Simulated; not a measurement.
# Ta (P6_3/mmc): notebook, part 2 of 2

The steps go on from the part before.

**3. Phonons, PBEsol**

The input, input.yaml:

```yaml
crystal:
  lattice:
    - [2.9003720726, 0.0, 0.0]
    - [-1.4501860363, 2.5117958953, 0.0]
    - [0.0, 0.0, 5.166274]
  atoms:
    - { symbol: Ta, position: [0.3333333333, 0.6666666667, 0.25] }
    - { symbol: Ta, position: [0.6666666667, 0.3333333333, 0.75] }
hamiltonian:
  xc: pbesol
  pseudopotentials: { kind: paw }
kpoints:
  mp_grid: { grid: [10, 10, 6] }
scf:
  occupations: { method: fermi_dirac, width: 0.05 }
phonons:
  method: dfpt
  qmesh: [2, 2, 2]
  temperatures: { t_max: 1000, t_step: 100 }
  qpath:
    path:
      - [[0.0, 0.0, 0.0], [0.5, 0.0, 0.0], [0.3333333333, 0.3333333333, 0.0], [0.0, 0.0, 0.0], [0.0, 0.0, 0.5], [0.5, 0.0, 0.5], [0.3333333333, 0.3333333333, 0.5], [0.0, 0.0, 0.5]]
      - [[0.5, 0.0, 0.5], [0.5, 0.0, 0.0]]
      - [[0.3333333333, 0.3333333333, 0.0], [0.3333333333, 0.3333333333, 0.5]]
    npoints: 8
```

Potentials or basis: built-in PAW.

Command:

```
dft run input.yaml --threads 2 --pin off --max-ram 5632MiB --backend cpu --events-out ev --progress --plain --runs-dir out
```

Standard output:

```text
Warning: RAYON_NUM_THREADS=2 ignored (pool sized by the plan → 2); use --threads N
Engine: dft, x86_64-unknown-linux-gnu
Pseudopotentials: kind: paw
Pseudopotential: Ta, paw, valence charge 13, recommended cutoff 420 eV (normal), Ta.paw
Functional definition: PBEsol
  exchange = pbesol_x
  correlation = pbesol_c
Crystal: 2 atoms, lattice volume = 37.637 Å³
Basis set: ecut = 420 eV, 725 PW (Γ), exchange–correlation on 40×40×72 points (8 copies of the dense FFT grid, shifted against one another)
Bands: 17, of which v1, the nominal top of the filled ones, is band 13 counted from 1 (12 counted from 0)
Symmetry: 24 space group operations
k-points: 56 of 600
Non-local potential: Ta, projectors of the file, l = 0: 3, l = 1: 2, l = 2: 2, l = 3: 1
PAW form: soft (Blöchl's): semilocal exchange-correlation on the pseudo side does not see the compensation charge
PAW frozen core: Ta, regenerated for the run's functional, and the local potential with it (the file was generated under x = pbe(κ = 0.804, μ = 0.2195149727645171), c = pbe(β = 0.06672455060314922))
PAW one-centre angular grid: Ta, 590 points (default); XC on 64 Gauss nodes
Initial density: superposition of atomic densities (neutral atoms: chi_scale 0, normalization atom), corrected by the library's trained network
Initial wavefunctions: pseudopotential atomic-orbital guess
Functional: x = pbesol(κ = 0.804, μ = 0.12345679012345678), c = pbesol(β = 0.046)
SCF iter   1: F=—  HF=-19612.381932 eV  |F-HF|=—  |Δ(HF+E_count)|=         —  Δρ=6.16e-3  dr2=9.93e-3  ethr=1.77e-3  ⟨swp⟩=5.7  Hψ=4332  notcnv=0
preconditioner: auto → Kerker (q_TF=auto, 2.565 Å⁻¹)  [metal: Δε(μ)=0.038 eV  Ē_g=4.544 eV  σ=0.050 eV  W_gap=0.19  n_scr=10 (ndim 8)  ℏωp=19.1 eV  f_vac=0.000  D(μ)=2.66/eV (n_scr^D=34)]
SCF iter   2: F=—  HF=-19612.380180 eV  |F-HF|=—  |Δ(HF+E_count)|=   1.75e-3  Δρ=3.78e-3  dr2=4.35e-3  ethr=3.82e-5  ⟨swp⟩=1.4  Hψ=1457  notcnv=0
SCF iter   3: F=—  HF=-19612.378943 eV  |F-HF|=—  |Δ(HF+E_count)|=   1.24e-3  Δρ=4.55e-4  dr2=3.64e-5  ethr=1.67e-5  ⟨swp⟩=2.1  Hψ=1164  notcnv=0
SCF iter   4: F=—  HF=-19612.378934 eV  |F-HF|=—  |Δ(HF+E_count)|=   9.11e-6  Δρ=1.18e-4  dr2=2.60e-6  ethr=1.40e-7  ⟨swp⟩=2.4  Hψ=1558  notcnv=0
SCF iter   5: F=—  HF=-19612.378933 eV  |F-HF|=—  |Δ(HF+E_count)|=   9.89e-7  Δρ=1.84e-5  dr2=6.74e-8  ethr=1.00e-8  ⟨swp⟩=1.9  Hψ=1134  notcnv=0
SCF iter   6: F=—  HF=-19612.378933 eV  |F-HF|=—  |Δ(HF+E_count)|=   1.00e-8  Δρ=3.45e-6  dr2=2.54e-9  ethr=2.59e-10  ⟨swp⟩=2.0  Hψ=1170  notcnv=0
[... 18 lines left out ...]
Fermi energy:    17.955011 eV
--- Per-component energies (eV) ---
  E_band       = -233.918878
  E_kinetic    = 729.721316
  E_local      = -1157.951825  (includes V_loc(G=0)·N_el)
  E_nonlocal   = 34.418923
  E_hartree    = 397.754212
  E_xc         = -432.749348
  E_vxc        = -406.033296  (∫ρ·V_xc dr)
  E_paw        = -16544.564578  (= ΣΔE_a)
  E_vpaw       = -229.582728  (= ΣTr[D̂ρ^β])
  E_aug_tail   = 0.000297  (compensation charges beyond the density's cutoff)
  E_ewald      = -2639.413084
  E_core_change = 0.427293  (= ΣΔE_core)
  E_smearing   = -0.022140  (= −TS)
  E_closure    = 0.000000  (closes the sum)
  Σ components = -19612.378933   (vs F -19612.378933, Δ=0.00e0)
--- Band table (eV; the first three rows and the last of 56) ---
  k-point 0: bands = ["-49.5509", "-49.4920", "-16.4936", "-15.6768", "-15.5629", "-15.5629", "-15.4810", "-15.4810", "9.8261", "13.0900", "17.4248", "17.8805", "18.5768", "18.5768", "19.1383", "19.1383", "20.9411"]
  k-point 1: bands = ["-49.5470", "-49.4959", "-16.4418", "-15.7347", "-15.5574", "-15.5574", "-15.4865", "-15.4865", "10.0649", "12.9637", "17.3036", "17.5159", "18.5468", "18.5468", "19.0414", "19.0414", "21.1722"]
  k-point 2: bands = ["-49.5363", "-49.5068", "-16.2981", "-15.8902", "-15.5425", "-15.5425", "-15.5015", "-15.5015", "10.7285", "12.4887", "16.9619", "17.0264", "18.5331", "18.5331", "18.8253", "18.8253", "21.7358"]
  k-point 55: bands = ["-49.4272", "-49.4272", "-16.3843", "-16.3843", "-16.1666", "-16.1666", "-15.8112", "-15.8112", "15.2564", "15.2564", "16.3240", "16.3240", "17.3460", "17.3460", "19.4910", "19.4910", "23.2164"]
--- Phonons (Γ-DFPT): 2 representative perturbations + reference (Σ response iterations 6) ---
  ASR residual: 2.184e-4 → 0.000e0 eV/Å²; symmetrization residual: 2.733e-13 eV/Å²
  ASR residual per site (eV/Å²): 2.18e-4 2.18e-4
  Γ frequencies (cm⁻¹): -68.35 -68.35 0.00 0.00 0.00 177.34
--- Phonons (arbitrary-q DFPT): 4 irreducible q on the 2×2×2 mesh ---
  q = [0.0000, 0.0000, 0.0000] (star 1, of the zone-centre solve; hermiticity 3.20e-15, symmetrization 2.61e-14): -68.35 -68.35 -0.00 0.00 0.00 177.34
  q = [0.0000, 0.0000, -0.5000] (star 1, 2 solved perturbations in 180 linear systems a pass and spin channel, the states on 124 of 600 k-point pairs; hermiticity 1.24e-11, symmetrization 4.79e-8): -52.36 -52.36 -52.36 -52.36 125.12 125.12
  q = [0.0000, -0.5000, 0.0000] (star 3, 3 solved perturbations on 124 of 600 k-point pairs; hermiticity 1.61e-4, symmetrization 1.71e-5): 34.71 51.57 79.66 103.66 122.77 133.55
  q = [0.0000, -0.5000, -0.5000] (star 3, 3 solved perturbations on 124 of 600 k-point pairs; hermiticity 2.92e-5, symmetrization 7.71e-6): 58.55 58.55 89.15 89.15 140.86 140.86
  sum rule: each row above includes the acoustic sum rule's correction from the zone centre's row sums; it moved no ω² by more than (0.57 cm⁻¹)²
  mesh force constants: q→R imaginary residual 8.93e-18; ASR residual 2.184e-4 → 0.000e0 eV/Å²; symmetrization residual 2.909e-15 eV/Å²
  interpolated dispersion: 75 rows × 6 modes
  density of states and harmonic sums: on the 24×24×12 q-mesh, interpolated from the force constants of a 2×2×2 supercell (no non-analytic term)
  largest difference from the sums on the solved wave vectors: F 1.62e-1 eV, S 2.16e-4 and C_V 5.52e-5 eV/K
  zero-point energy: 0.030063 eV/cell   skipped modes (ω ≤ 0): 269, of them read as no rigid motion or as one in doubt: 266 (4.954e-1 modes/cell left out, lowest -68.35 cm⁻¹)   left out of the sums: 8.26e-2 of the cell's modes: C_V's classical limit lies that fraction below 3 k_B per atom; for a crystal, a wire or a layer, F and S can be off by more, and a phonons.interpolated_qmesh denser along its periods is the remedy for the sampling
```

phbands.tsv:

```text
# q_distance	omega_0_inv_cm	omega_1_inv_cm	omega_2_inv_cm	omega_3_inv_cm	omega_4_inv_cm	omega_5_inv_cm	omega_0_thz	omega_1_thz	omega_2_thz	omega_3_thz	omega_4_thz	omega_5_thz
# format = dft-phbands/1
[... 76 lines left out ...]
8.430400	80.634707	80.634707	97.657271	117.209390	117.209390	120.968867	2.417368	2.417368	2.927691	3.513849	3.513849	3.626555
8.506412	79.576044	79.576044	103.502250	119.261321	119.686740	119.686740	2.385630	2.385630	3.102919	3.575364	3.588118	3.588118
8.582424	78.954611	78.954611	108.760870	116.698707	121.252793	121.252793	2.367000	2.367000	3.260569	3.498539	3.635067	3.635067
8.658436	78.750258	78.750258	113.197047	113.197047	121.788224	121.788224	2.360873	2.360873	3.393562	3.393562	3.651119	3.651119
```

phdos.tsv:

```text
# omega_inv_cm	omega_thz	g_bin_mean(omega)[modes/inv_cm]
# format = dft-phdos/2
# interpolated_qmesh = 24 24 12
# force_constants_supercell = 2 2 2
# lo_to_splitting: not included (the non-analytic LO-TO correction is not applied to the interpolated dynamical matrix; polar crystals: no LO-TO splitting at GAMMA, and LO and other optical branches, acoustic branches and sound speeds, and with them the density of states and the thermodynamics, can be off between the wave vectors that the force constants were sampled on, most near GAMMA; a larger extent of the force constants narrows that region and is not shown to mend the acoustic slopes)
# g_bin_mean(omega): the modes in a bin one row spacing wide, centred on omega, divided by that spacing. A flat band (one whose frequency is the same at every q-point) is counted whole in the row whose bin holds it (on the edge of two bins, in the lower row). The modes of the run's own cell are the sum of g_bin_mean times the row spacing in inv_cm (a plain sum, not the trapezoid rule); for a one-atom cell on a GAMMA-only q-mesh every row is zero, so that sum is 0, not 3
-68.354499	-2.049216	4.082667e-5
-67.863108	-2.034485	9.789950e-4
-67.371718	-2.019753	2.273096e-3
-66.880327	-2.005022	2.919221e-3
-66.388936	-1.990290	3.755489e-3
-65.897546	-1.975559	4.115260e-3
[... 493 lines left out ...]
176.849420	5.301812	3.713315e-4
177.340810	5.316544	1.481076e-5
```

It took 27 s on 2 threads of Intel Xeon 6975P-C (Granite Rapids), shared host; peak memory 0.54 GiB.

Results:

```
Free energy              : -19612.3789 eV
Band gap on the k mesh   : none (metal or under the smearing width)
Highest phonon frequency : 177 cm⁻¹
Most unstable mode       : 68i cm⁻¹
```

Levels at points of the mesh, in eV from the Fermi level:
| k point | band 10 | band 11 | band 12 | band 13 | band 14 | band 15 | band 16 | band 17 |
| --- | --- | --- | --- | --- | --- | --- | --- | --- |
| (0.00, 0.00, 0.00) | -4.87 | -0.53 | -0.07 | 0.62 | 0.62 | 1.18 | 1.18 | 2.99 |
| (0.00, 0.00, -0.50) | -6.31 | -1.14 | -1.14 | 0.67 | 0.67 | 0.67 | 0.67 | 4.42 |
| (0.00, -0.50, 0.00) | -3.79 | -3.29 | -0.42 | -0.34 | 0.53 | 0.88 | 5.55 | 6.45 |
| (0.00, -0.50, -0.50) | -4.28 | -2.26 | -2.26 | 1.52 | 1.52 | 2.61 | 2.61 | 5.54 |

Phonon frequencies in cm⁻¹ (negative: imaginary):
```tsv
q point	frequencies
(0.000, 0.000, 0.000)	-68 -68 0 0 0 177
(0.000, 0.000, -0.500)	-52 -52 -52 -52 125 125
(0.000, -0.500, 0.000)	35 52 80 104 123 134
(0.000, -0.500, -0.500)	59 59 89 89 141 141
```

Caveat: some modes are imaginary; the q mesh is small, so phonon branches between its points and thermal values are rough; the PAW data sets come from PBE, with cores solved anew for the run's functional, which leaves a small shift of forces and pressure.

**4. Elastic constants, PBEsol**

The input, input.yaml:

```yaml
crystal:
  lattice:
    - [2.9003720726, 0.0, 0.0]
    - [-1.4501860363, 2.5117958953, 0.0]
    - [0.0, 0.0, 5.166274]
  atoms:
    - { symbol: Ta, position: [0.3333333333, 0.6666666667, 0.25] }
    - { symbol: Ta, position: [0.6666666667, 0.3333333333, 0.75] }
hamiltonian:
  xc: pbesol
  pseudopotentials: { kind: paw }
kpoints:
  mp_grid: { grid: [10, 10, 6] }
scf:
  occupations: { method: fermi_dirac, width: 0.05 }
output:
  forces: true
  stress: true
elastic:
  mode: clamped_ion
  stencil: two_point
```

Command:

```
dft run input.yaml --threads 2 --pin off --max-ram 5632MiB --backend cpu --events-out ev --progress --plain --runs-dir out
```

Run time: 9.5 s. Hardware: 2 threads of Intel Xeon 6975P-C (Granite Rapids), shared host; peak memory 0.41 GiB.

Results (log left out):

| Item | Value |
| --- | --- |
| Free energy | -19612.3789 eV |
| Pressure | -6.9 GPa |
| Band gap on the k mesh | none (metal or under the smearing width) |
| Voigt bulk modulus | 174 GPa |

Stress tensor (GPa, compression positive):
```
-7.08  0.00  0.00
 0.00 -7.08  0.00
 0.00  0.00 -6.62
```

Levels at points of the mesh, in eV from the Fermi level:
| k point | band 10 | band 11 | band 12 | band 13 | band 14 | band 15 | band 16 | band 17 |
| --- | --- | --- | --- | --- | --- | --- | --- | --- |
| (0.00, 0.00, 0.00) | -4.87 | -0.53 | -0.07 | 0.62 | 0.62 | 1.18 | 1.18 | 2.99 |
| (0.00, 0.00, -0.50) | -6.31 | -1.14 | -1.14 | 0.67 | 0.67 | 0.67 | 0.67 | 4.42 |
| (0.00, -0.50, 0.00) | -3.79 | -3.29 | -0.42 | -0.34 | 0.53 | 0.88 | 5.55 | 6.45 |
| (0.00, -0.50, -0.50) | -4.28 | -2.26 | -2.26 | 1.52 | 1.52 | 2.61 | 2.61 | 5.54 |

Elastic tensor in Voigt notation (GPa, ions clamped, in the Cartesian axes of the cell as first typed):
```
267 161 105   0   0   0
161 267 105   0   0   0
105 105 290   0   0   0
  0   0   0 -75   0   0
  0   0   0   0 -75   0
  0   0   0   0   0  53
```

Caveat: the cell is more than 3 GPa from zero pressure, which shifts response properties; the elastic tensor has a negative eigenvalue, so either the cell is unstable as it stands or the mesh is too thin; the PAW data sets come from PBE, with cores solved anew for the run's functional, which leaves a small shift of forces and pressure.

**5. Summary**

```tsv
task	spin	k mesh	points for each segment of the path	q mesh	atoms under strain	gap on the mesh (eV)	pressure (GPa)
band structure	SOC, no magnetisation	11 × 11 × 5	14	-	-	none	-7.5
phonons	off	10 × 10 × 6	8	2 × 2 × 2	-	none	-
elastic constants	off	10 × 10 × 6	-	-	clamped	none	-6.9
```

Alike in all rows: level PBEsol; potentials or basis built-in PAW; cell as given; cutoff (eV) 420; smearing fermi-dirac 0.05 eV.

Caveats: the PAW data sets come from PBE, with cores solved anew for the run's functional, which leaves a small shift of forces and pressure; some modes are imaginary (some runs); the cell is more than 3 GPa from zero pressure, which shifts response properties (some runs); the elastic tensor has a negative eigenvalue, so either the cell is unstable as it stands or the mesh is too thin (some runs).

Absolute energies hang on the potentials; compare differences alone.
